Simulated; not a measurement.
# MgF2 with a defect (Br on an F site): a single-point run

Aim: the field gradients at the nuclei of MgF2 with a defect (Br on an F site), from a sound single-point run.

Computed with an electronic-structure code (DFT, PBE, plane-wave PAW, default files, scalar-relativistic, unless a step's input says otherwise).

1 further run of the same task is left out (it didn't finish).

## (1) The system as given

The structure is trigonal, space group R3 (No. 146). The conventional cell has a = 6.734 Å, b = 6.734 Å, c = 16.494 Å, α = 90.00°, β = 90.00°, γ = 120.00°. Mg (site symmetry 3) is surrounded by 6 F at 1.95 Å. Around Mg (site symmetry 1) lie 5 F at 1.95 Å and 1 Br at 1.95 Å. Mg (site symmetry 1) is surrounded by 6 F at 1.95 Å. Br (site symmetry 3) is surrounded by 3 Mg at 1.95 Å. F (site symmetry 3) is surrounded by 3 Mg at 1.95 Å. F (site symmetry 1) has 3 Mg at 1.95 Å as nearest neighbours. Only part of the 12 independent sites is listed.

Coordinates:

```cif
data_structure
_symmetry_space_group_name_H-M 'R3:H'
_symmetry_Int_Tables_number 146
_cell_length_a 6.7338
_cell_length_b 6.7338
_cell_length_c 16.4943
_cell_angle_alpha 90.000
_cell_angle_beta 90.000
_cell_angle_gamma 120.000
_cell_volume 647.71
loop_
_atom_site_label
_atom_site_type_symbol
_atom_site_symmetry_multiplicity
_atom_site_Wyckoff_symbol
_atom_site_fract_x
_atom_site_fract_y
_atom_site_fract_z
_atom_site_occupancy
Mg1 Mg 3 a 0.00000 0.00000 0.00000 1
Mg2 Mg 3 a 0.66667 0.33333 0.83333 1
Mg3 Mg 9 b 0.83333 0.66667 0.16667 1
Mg4 Mg 9 b 0.50000 0.00000 0.00000 1
Br1 Br 3 a 0.66667 0.33333 0.16078 1
F1 F 3 a 0.33333 0.66667 0.99412 1
F2 F 9 b 0.60327 0.89673 0.72418 1
F3 F 9 b 0.93660 0.56340 0.89085 1
F4 F 3 a 0.66667 0.33333 0.00588 1
F5 F 3 a 0.33333 0.66667 0.83922 1
F6 F 9 b 0.06340 0.43660 0.10915 1
F7 F 9 b 0.39673 0.10327 0.27582 1
```

## (2) The run

input.yaml reads:

```yaml
crystal:
  lattice:
    - [0.0, 4.7615, 4.7615]
    - [4.7615, 0.0, 4.7615]
    - [4.7615, 4.7615, 0.0]
  atoms:
    - { symbol: Mg, position: [0.0, 0.0, 0.0] }
    - { symbol: Mg, position: [0.5, 0.5, 0.5] }
    - { symbol: Mg, position: [0.0, 0.5, 0.0] }
    - { symbol: Mg, position: [0.5, 0.0, 0.5] }
    - { symbol: Mg, position: [0.0, 0.0, 0.5] }
    - { symbol: Mg, position: [0.5, 0.5, 0.0] }
    - { symbol: Mg, position: [0.5, 0.0, 0.0] }
    - { symbol: Mg, position: [0.0, 0.5, 0.5] }
    - { symbol: Br, position: [0.17255, 0.17255, 0.17255] }
    - { symbol: F, position: [0.67255, 0.67255, 0.67255] }
    - { symbol: F, position: [0.67255, 0.17255, 0.98235] }
    - { symbol: F, position: [0.17255, 0.67255, 0.48235] }
    - { symbol: F, position: [0.98235, 0.67255, 0.17255] }
    - { symbol: F, position: [0.48235, 0.17255, 0.67255] }
    - { symbol: F, position: [0.17255, 0.98235, 0.67255] }
    - { symbol: F, position: [0.67255, 0.48235, 0.17255] }
    - { symbol: F, position: [0.32745, 0.32745, 0.32745] }
    - { symbol: F, position: [0.82745, 0.82745, 0.82745] }
    - { symbol: F, position: [0.82745, 0.32745, 0.51765] }
    - { symbol: F, position: [0.32745, 0.82745, 0.01765] }
    - { symbol: F, position: [0.51765, 0.82745, 0.32745] }
    - { symbol: F, position: [0.01765, 0.32745, 0.82745] }
    - { symbol: F, position: [0.32745, 0.51765, 0.82745] }
    - { symbol: F, position: [0.82745, 0.01765, 0.32745] }
kpoints:
  mp_grid: { grid: [4, 4, 4] }
scf:
  occupations: { method: gaussian, width: 5.0 }
  max_iter: 50
hamiltonian:
  xc: pbe
  pseudopotentials: { kind: paw }
output:
  forces: true
  stress: true
  populations: true
  efg:
    quadrupole_moments_barn: { Mg: 0.1994, Br: 0.2579 }
    contact_densities: true
```

On the command line:

```bash
> dft run input.yaml --threads 1 --pin off --max-ram 3072MiB --backend cpu --events-out ev --progress --plain --runs-dir out
```

**Question.** How will this run end, and is anything wrong with its input?

This run ends as converged. It gives a pressure of 52 GPa and a largest force of 9.5 eV/Å, which is large; a structure far from rest gives such values too, whatever the setting.

The suspect setting: scf.occupations.method is gaussian; scf.occupations.width is 5.0. A smearing of this width stands for electrons at many thousands of kelvin; it empties bonding states and fills antibonding ones.

Run again and compare: set scf.occupations.method to fermi_dirac and scf.occupations.width to 0.01.

Timing: of two timed runs behind this (inputs of 24 atoms), the shorter needed 39 s of wall time and the longer 58 s, on one thread of Intel Xeon Platinum 8375C (Ice Lake). The hosts were shared, and the program was a development build.
